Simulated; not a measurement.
CaAlSiH: a run of the program with trial settings.

```yaml
crystal:
  lattice:
    - [4.1349770404, 0.0, 0.0]
    - [-2.0674885202, 3.5809951611, 0.0]
    - [0.0, 0.0, 4.6888106922]
  atoms:
    - { symbol: Ca, position: [0.0, 0.0, 0.999921] }
    - { symbol: Al, position: [0.6666666667, 0.3333333333, 0.457112] }
    - { symbol: Si, position: [0.3333333333, 0.6666666667, 0.565892] }
    - { symbol: H, position: [0.6666666667, 0.3333333333, 0.083775] }
basis:
  ecutwfc: 420
kpoints:
  mp_grid: { grid: [6, 6, 4] }
hamiltonian:
  xc: pbe
scf:
  occupations: { method: gaussian, width: 0.1 }
  mixing: { algorithm: broyden, beta: 0.88, ndim: 12, preconditioner: kerker }
  max_iter: 59
output:
  forces: true
  stress: true
  eigenvalues: true
```

Command:

```bash
dft run input.yaml --threads 1 --pin off --max-ram 1331MiB --backend cpu --events-out ev --progress --plain --runs-dir out
```

From the log (HF is the Harris–Foulkes energy, dr2 the density residual in eV):

```text
Pseudopotential: Ca, paw, valence charge 10, recommended cutoff 420 eV (normal)
Pseudopotential: Al, paw, valence charge 3, recommended cutoff 420 eV (normal)
Pseudopotential: Si, paw, valence charge 4, recommended cutoff 420 eV (normal)
Pseudopotential: H, paw, valence charge 1, recommended cutoff 420 eV (normal)
Crystal: 4 atoms, lattice volume = 69.429 Å³
Basis set: ecut = 420 eV, 1347 PW (Γ), exchange–correlation on 60×60×64 points (8 copies of the dense FFT grid, shifted against one another)
Bands: 13, of which v1, the nominal top of the filled ones, is band 9 counted from 1 (8 counted from 0)
Symmetry: 6 space group operations
Space group: P3m1 (ITA 156), of the structure as read, at distance tolerance 4.1e-5 Å
k-points: 24 of 144 (time reversal used)
Initial density: superposition of atomic densities, corrected by the library's trained network
SCF iter   1: HF=-3007.616993 eV  Δρ=2.92e-3  dr2=6.18e-3
SCF iter   2: HF=-3007.616362 eV  Δρ=1.05e-3  dr2=1.01e-3  κ⁻¹=1.0e0(r=1)
SCF iter   3: HF=-3007.616302 eV  Δρ=2.30e-4  dr2=7.36e-5  κ⁻¹=7.7e-2(r=2)
SCF iter   4: HF=-3007.616304 eV  Δρ=9.75e-5  dr2=1.45e-5  κ⁻¹=6.8e-3(r=3)
SCF iter   5: HF=-3007.616304 eV  Δρ=1.62e-5  dr2=3.40e-7  κ⁻¹=5.1e-4(r=4)
SCF iter   6: F=-3007.616304 eV  HF=-3007.616304 eV  Δρ=5.23e-6  dr2=2.82e-8
SCF 1 converged in 6 iterations: F = -3007.616304 eV  dr2 = 2.82e-8
SCF converged after 6 iterations
Stability not checked: this state was not tested for a lower state beside it, because the mixer in use, unlike msr1, does not test its closes by its own steps (another_mixer; see scf.mixing.algorithm and scf.lower_state_search)
Free energy (F): -3007.616304 eV
E sigma→0 (E₀):  -3007.616283 eV
Entropy (-TS):   -0.000043 eV (-0.011 meV/atom)
Fermi energy:    7.065363 eV
--- Forces (eV/Å), atoms counted from 1 ---
  atom   1  Ca     0.00000000     0.00000000     0.00300352
  atom   2  Al     0.00000000     0.00000000     0.01925631
  atom   3  Si     0.00000000    -0.00000000    -0.00124010
  atom   4  H     -0.00000000    -0.00000000    -0.02100433
--- Stress (GPa, compression-positive) ---
        0.470640       0.000000       0.000000
       -0.000000       0.470640      -0.000000
        0.000000      -0.000000       0.185676
  P = ⅓ Tr σ = 0.3757 GPa (3.757 kbar)
```

These settings were drawn at random to show what each does; none of the numbers is a converged property of the crystal.

Of two timed runs behind this (PBE single point; inputs of 4 atoms), the shorter took 4.3 s of wall time and the longer 4.4 s, on one thread (processor not recorded). The program was a development build.
